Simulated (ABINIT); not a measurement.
# HfS2 (P-3m1) in ABINIT: a series of runs

One crystal, HfS2, is run at these levels: r2SCAN, PBE, PBEsol; tasks: single point.

Everything below comes from runs of ABINIT 10.8.3 (patched build). Logs are shortened: lines on timing, memory, paths and dates and some standing lists are left out, and cuts for length are marked. The log counts tension as positive stress, the text compression.

**Measured values to compare with.**

From “Stress-Tuned Optical Transitions in Layered 1T-MX2 (M=Hf, Zr, Sn; X=S, Se) Crystals”, 2022, pmc:9565717, for a bulk crystal of HfS2: band gap 1.96 eV (indirect).

The results are compared with them further down.

### Step 1. The structure

The structure is trigonal, space group P-3m1 (No. 164). Conventional cell: a = 3.640 Å, b = 3.640 Å, c = 6.056 Å, α = 90.00°, β = 90.00°, γ = 120.00°. Hf (site symmetry -3m) is surrounded by 6 S at 2.54 Å. S (site symmetry 3m) has 3 Hf at 2.54 Å as nearest neighbours.

The cell is a database's computed one.

### Step 2. Single point, r2SCAN

Input file run.abi:

```
# Pseudopotentials
pp_dirpath "./"
pseudos "Hf.GGA_PBE-JTH.xml, S.GGA_PBE-JTH.xml"

# Structure
acell 6.8779684858 6.8779684858 11.4433545989
rprim
     1.0000000000     0.0000000000     0.0000000000
    -0.5000000000     0.8660254038     0.0000000000
     0.0000000000     0.0000000000     1.0000000000
ntypat 2
znucl 72 16
natom 3
typat 1 2 2
xred
     0.0000000000     0.0000000000     0.0000000000
     0.3333333333     0.6666666667     0.2360479500
     0.6666666667     0.3333333333     0.7639520500

# Plane-wave basis
ecut 24.0
pawecutdg 46.0

# k points
kptopt 1
ngkpt 5 5 3
nshiftk 1
shiftk 0.0 0.0 0.0

# Exchange and correlation
ixc -497498
usekden 1
pawxcdev 0

# Bands and occupations
nband 16
occopt 3
tsmear 0.00183747

# SCF cycle
nstep 100
tolvrs 1.0e-7

# Output
iomode 3
prtwf 0
prteig 0
prtebands 0
enunit 2
prtden 1
prtvha 1
prtvclmb 1
prtpot 1
```

Potentials or basis: JTH PAW PBE v2.0.

The run is started by

```sh
$ abinit run.abi > log 2>&1
```

run.abo:

```text
.Version 10.8.3 of ABINIT
 Symmetries : space group P-3 m 1 (#164); Bravais hP (primitive hexag.)
================================================================================
 Values of the parameters that define the memory need of the present run
     intxc =       0    ionmov =       0      iscf =      17    lmnmax =      18
     lnmax =       6     mgfft =      54  mpssoang =       3    mqgrid =    3494
     natom =       3  nloc_mem =       2    nspden =       1   nspinor =       1
    nsppol =       1      nsym =      12    n1xccc =       1    ntypat =       2
    occopt =       3   xclevel =       2
       mpw =        2659          nfft =       55296          nkpt =          12
 PAW method is used; the additional fine FFT grid is defined by:
   mgfftf=        72    nfftf =    145800
================================================================================
================================================================================

--------------------------------------------------------------------------------
------------- Echo of variables that govern the present computation ------------
--------------------------------------------------------------------------------
 -outvars: echo values of preprocessed input variables --------
            acell      6.8779684858E+00  6.8779684858E+00  1.1443354599E+01 Bohr
              amu      1.78490000E+02  3.20660000E+01
             ecut      2.40000000E+01 Hartree
           enunit           2
              ixc     -497498
         kptrlatt        5    0    0      0    5    0      0    0    3
          kptrlen      3.43300638E+01
            natom           3
            nband          16
            ngfft          32      32      54
          ngfftdg          45      45      72
             nkpt          12
            nstep         100
             nsym          12
           ntypat           2
           occopt           3
        pawecutdg      4.60000000E+01 Hartree
         pawxcdev           0
        prtebands           0
           prteig           0
          prtkden           1
           prtpot           1
         prtvclmb           1
           prtvha           1
            prtwf           0
            rprim      1.0000000000E+00  0.0000000000E+00  0.0000000000E+00
                      -5.0000000000E-01  8.6602540380E-01  0.0000000000E+00
                       0.0000000000E+00  0.0000000000E+00  1.0000000000E+00
          spgroup         164
           tolvrs      1.00000000E-07
           tsmear      1.83747000E-03 Hartree
            typat      1  2  2
          usekden           1
           useylm           1
           xangst      0.0000000000E+00  0.0000000000E+00  0.0000000000E+00
                       1.0173469168E-16  2.1013610927E+00  1.4294031062E+00
                       1.8198320888E+00  1.0506805463E+00  4.6261593597E+00
            xcart      0.0000000000E+00  0.0000000000E+00  0.0000000000E+00
                       1.9225070478E-16  3.9709969568E+00  2.7011803942E+00
                       3.4389842429E+00  1.9854984784E+00  8.7421742047E+00
             xred      0.0000000000E+00  0.0000000000E+00  0.0000000000E+00
                       3.3333333333E-01  6.6666666667E-01  2.3604795000E-01
                       6.6666666667E-01  3.3333333333E-01  7.6395205000E-01
            znucl       72.00000   16.00000

================================================================================

 chkinp: Checking input parameters for consistency.

================================================================================
== DATASET  1 ==================================================================

--- !DatasetInfo
iteration_state: {dtset: 1, }
dimensions: {natom: 3, nkpt: 12, mband: 16, nsppol: 1, nspinor: 1, nspden: 1, mpw: 2659, }
cutoff_energies: {ecut:  24.0, pawecutdg:  46.0, }
electrons: {nelect:   2.40000000E+01, charge:   0.00000000E+00, occopt:   3.00000000E+00, tsmear:   1.83747000E-03, }
meta: {optdriver: 0, ionmov: 0, optcell: 0, iscf: 17, paral_kgb: 0, }
...

 Real(R)+Recip(G) space primitive vectors, cartesian coordinates (Bohr,Bohr^-1):
 R(1)=  6.8779685  0.0000000  0.0000000  G(1)=  0.1453918  0.0839420  0.0000000
 R(2)= -3.4389842  5.9564954  0.0000000  G(2)=  0.0000000  0.1678840  0.0000000
 R(3)=  0.0000000  0.0000000 11.4433546  G(3)=  0.0000000  0.0000000  0.0873870
 Unit cell volume ucvol=  4.6881808E+02 bohr^3
 Angles (23,13,12)=  9.00000000E+01  9.00000000E+01  1.20000000E+02 degrees

 Coarse grid specifications (used for wave-functions):

 getcut: wavevector=  0.0000  0.0000  0.0000  ngfft=  32  32  54
         ecut(hartree)=     24.000   => boxcut(ratio)=   2.10969

 Fine grid specifications (used for densities):

 getcut: wavevector=  0.0000  0.0000  0.0000  ngfft=  45  45  72
[... 75 lines left out ...]
- [  0.00000000E+00,  -2.64986115E-05,   0.00000000E+00, ]
- [  0.00000000E+00,   0.00000000E+00,  -1.61966439E-05, ]
pressure_GPa:   6.7858E-01
xred      :
- [  0.0000E+00,   0.0000E+00,   0.0000E+00, Hf]
- [  3.3333E-01,   6.6667E-01,   2.3605E-01,  S]
- [  6.6667E-01,   3.3333E-01,   7.6395E-01,  S]
cartesian_forces: # hartree/bohr
- [ -1.67035072E-27,  -9.64377438E-28,  -0.00000000E+00, ]
- [  8.35175360E-28,  -5.30407591E-27,  -1.05688470E-04, ]
- [  8.35175360E-28,   6.26845335E-27,   1.05688470E-04, ]
force_length_stats: {min:   1.92875488E-27, max:   1.05688470E-04, mean:   7.04589799E-05, }
...

 Integrated electronic density in atomic spheres:
 ------------------------------------------------
 Atom  Sphere_radius  Integrated_density
    1        2.41119          9.36906553
    2        1.90380          3.61110158
    3        1.90380          3.61110158

================================================================================

 ----iterations are completed or convergence reached----

 Mean square residual over all n,k,spin=   83.701E-07; max=  62.979E-05
 reduced coordinates (array xred) for    3 atoms
       0.000000000000      0.000000000000      0.000000000000
       0.333333333333      0.666666666667      0.236047950000
       0.666666666667      0.333333333333      0.763952050000
 rms dE/dt=  5.7013E-04; max dE/dt=  1.2094E-03; dE/dt below (all hartree)
    1       0.000000000000      0.000000000000      0.000000000000
    2      -0.000000000000      0.000000000000      0.001209430638
    3      -0.000000000000     -0.000000000000     -0.001209430638

 cartesian coordinates (angstrom) at end:
    1      0.00000000000000     0.00000000000000     0.00000000000000
    2      0.00000000000000     2.10136109269176     1.42940310617541
    3      1.81983208876259     1.05068054634588     4.62615935973634

 cartesian forces (hartree/bohr) at end:
    1     -0.00000000000000    -0.00000000000000    -0.00000000000000
    2      0.00000000000000    -0.00000000000000    -0.00010568846991
    3      0.00000000000000     0.00000000000000     0.00010568846991
 frms,max,avg= 4.9822023E-05 1.0568847E-04   0.000E+00  0.000E+00  0.000E+00 h/b

 cartesian forces (eV/Angstrom) at end:
    1     -0.00000000000000    -0.00000000000000    -0.00000000000000
    2      0.00000000000000    -0.00000000000000    -0.00543471963502
    3      0.00000000000000     0.00000000000000     0.00543471963502
 frms,max,avg= 2.5619514E-03 5.4347196E-03   0.000E+00  0.000E+00  0.000E+00 e/A
 length scales=  6.877968485800  6.877968485800 11.443354598900 bohr
              =  3.639664177525  3.639664177525  6.055562465912 angstroms
 Fermi (or HOMO) energy (hartree) =   0.06147   Average Vxc (hartree)=  -0.37012
 Eigenvalues (hartree) for nkpt=  12  k points:
 kpt#   1, nband= 16, wtk=  0.01333, kpt=  0.0000  0.0000  0.0000 (reduced coord)
  -2.31356   -1.13516   -1.13090   -1.13090   -0.46411   -0.40174   -0.13596   -0.07148
  -0.07148    0.03121    0.03132    0.03132    0.12006    0.12006    0.14730    0.25376
      occupation numbers for kpt#   1
   2.00000    2.00000    2.00000    2.00000    2.00000    2.00000    2.00000    2.00000
   2.00000    2.00000    2.00000    2.00000    0.00000    0.00000    0.00000    0.00000
 prteigrs : prtvol=0 or 1, do not print more k-points.

 Fermi (or HOMO) energy (eV) =   1.67281   Average Vxc (eV)= -10.07137
 Eigenvalues (   eV  ) for nkpt=  12  k points:
 kpt#   1, nband= 16, wtk=  0.01333, kpt=  0.0000  0.0000  0.0000 (reduced coord)
 -62.95506  -30.88915  -30.77345  -30.77345  -12.62906  -10.93203   -3.69974   -1.94500
  -1.94500    0.84918    0.85217    0.85217    3.26694    3.26694    4.00820    6.90514
 prteigrs : prtvol=0 or 1, do not print more k-points.

--- !EnergyTerms
iteration_state     : {dtset: 1, }
comment             : Components of total free energy in Hartree
kinetic             :  1.41025918686192E+01
hartree             :  1.75812604445977E+01
xc                  : -1.55949261376894E+01
Ewald energy        : -4.65583702363264E+01
psp_core            :  5.08333655752353E+00
local_psp           : -2.88124790325641E+01
PAW spherical_terms :  2.85513925206385E+01
internal            : -2.56471940152010E+01
'-kT*entropy'       : -7.11243375190496E-10
total_energy        : -2.56471940159122E+01
total_energy_eV     : -6.97895702492599E+02
...

--- !EnergyTermsDC
iteration_state     : {dtset: 1, }
comment             : '"Double-counting" decomposition of free energy'
band_energy         : -1.37867085063514E+01
Ewald energy        : -4.65583702363264E+01
psp_core            :  5.08333655752353E+00
xc_dc               : -2.12921551717325E+01
PAW spherical_terms :  5.09066211149095E+01
internal            : -2.56472762419772E+01
'-kT*entropy'       : -7.11243375190496E-10
total_energy_dc     : -2.56472762426885E+01
total_energy_dc_eV  : -6.97897939997168E+02
...

--- !EnergyTermsWithPAWCore
iteration_state     : {dtset: 1, }
comment             : 'Components of total free energy, including PAW core contributions'
Total energy        : -1.58778023865115E+04
Total energy DC     : -1.58778024687383E+04
Total energy (eV)   : -4.32057013476724E+05
Total energy DC (eV): -4.32057015714228E+05
...

 Cartesian components of stress tensor (hartree/bohr^3)
  sigma(1 1)= -2.64986111E-05  sigma(3 2)=  0.00000000E+00
  sigma(2 2)= -2.64986115E-05  sigma(3 1)=  0.00000000E+00
  sigma(3 3)= -1.61966439E-05  sigma(2 1)=  0.00000000E+00

-Cartesian components of stress tensor (GPa)         [Pressure=  6.7858E-01 GPa]
- sigma(1 1)= -7.79616054E-01  sigma(3 2)=  0.00000000E+00
- sigma(2 2)= -7.79616066E-01  sigma(3 1)=  0.00000000E+00
- sigma(3 3)= -4.76521715E-01  sigma(2 1)=  0.00000000E+00

== END DATASET(S) ==============================================================
================================================================================

 -outvars: echo values of variables after computation  --------
            acell      6.8779684858E+00  6.8779684858E+00  1.1443354599E+01 Bohr
           etotal     -2.5647276243E+01
            fcart     -1.6703507209E-27 -9.6437743835E-28 -0.0000000000E+00
                       8.3517536047E-28 -5.3040759109E-27 -1.0568846991E-04
                       8.3517536047E-28  6.2684533493E-27  1.0568846991E-04
            rprim      1.0000000000E+00  0.0000000000E+00  0.0000000000E+00
                      -5.0000000000E-01  8.6602540380E-01  0.0000000000E+00
                       0.0000000000E+00  0.0000000000E+00  1.0000000000E+00
           strten     -2.6498611080E-05 -2.6498611469E-05 -1.6196643882E-05
                       0.0000000000E+00  0.0000000000E+00  0.0000000000E+00
           xangst      0.0000000000E+00  0.0000000000E+00  0.0000000000E+00
                       1.0173469168E-16  2.1013610927E+00  1.4294031062E+00
                       1.8198320888E+00  1.0506805463E+00  4.6261593597E+00
             xred      0.0000000000E+00  0.0000000000E+00  0.0000000000E+00
                       3.3333333333E-01  6.6666666667E-01  2.3604795000E-01
                       6.6666666667E-01  3.3333333333E-01  7.6395205000E-01
 Calculation completed.
```

Wall time 70 s (1 thread of Arm Neoverse V1, shared host); peak memory 0.19 GiB.

What came out:

| Property | Result |
| --- | --- |
| Free energy | -697.8979 eV |
| Pressure | 0.7 GPa |
| Largest force | 0.005 eV/Å |
| Band gap on the k mesh | 1.66 eV, indirect (least direct gap 2.33 eV) |
| Valence electrons inside the program's atomic spheres | Hf 9.37; S 3.61 |

Forces on the atoms (eV/Å):
```
Hf   0.000  0.000  0.000
S    0.000  0.000 -0.005
S    0.000  0.000  0.005
```

Stress tensor (GPa, compression positive):
```
0.78 0.00 0.00
0.00 0.78 0.00
0.00 0.00 0.48
```

Caveat: totals of a meta-GGA on PAW files have another zero than those of a GGA; the PAW data sets were made with another functional, which shifts forces and pressure a little; spin-orbit coupling is left out, which moves the levels of the heavy elements; an odd mesh through Γ misses points on the zone boundary, where band edges often lie.

(Part 1 of 3 ends here.)
